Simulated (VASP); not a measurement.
ScHO2, 4 atoms in the cell. It takes space group R-3m (No. 166, trigonal). Conventional cell: a = 3.210 Å, b = 3.210 Å, c = 13.473 Å, α = 90.00°, β = 90.00°, γ = 120.00°. Around Sc (site symmetry -3m) lie 6 O at 2.12 Å. H (site symmetry -3m) has 2 O at 1.21 Å as nearest neighbours. O (site symmetry 3m) has 1 H at 1.21 Å as nearest neighbours. The cell comes from a database or a generator and needn't be the stable form of this composition.

```yaml
Program: VASP 6.6.1
Task: single point
Functional: PBE
Dispersion: D3(BJ)
Potentials_or_basis: VASP PAW PBE potentials, release 64 (Sc_sv, H, O)
Cutoff: 520 eV
k_mesh: 9 × 9 × 9
Occupations: gaussian, width 0.02 eV
Spin: no spin polarisation
Dipole_correction: no
Further_INCAR_settings: ALGO = Normal; EDIFF = 1e-06; NBANDS = 20
```

Potentials or basis: VASP PAW PBE potentials, release 64 (Sc_sv, H, O).

The run is started by

```console
$ cat potpaw_PBE.64/Sc_sv/POTCAR potpaw_PBE.64/H/POTCAR potpaw_PBE.64/O/POTCAR > POTCAR
$ mpirun -np 1 vasp_std > vasp.out
```

Hardware: 1 thread of AMD EPYC 9R14 (Zen 4), on a shared host.

Problem. How long does it take, and how much memory?

Solution. Wall time 87 s on 1 thread of AMD EPYC 9R14 (Zen 4) (shared host), peak memory 0.22 GiB. Counts: scf iterations 13, k points 85.
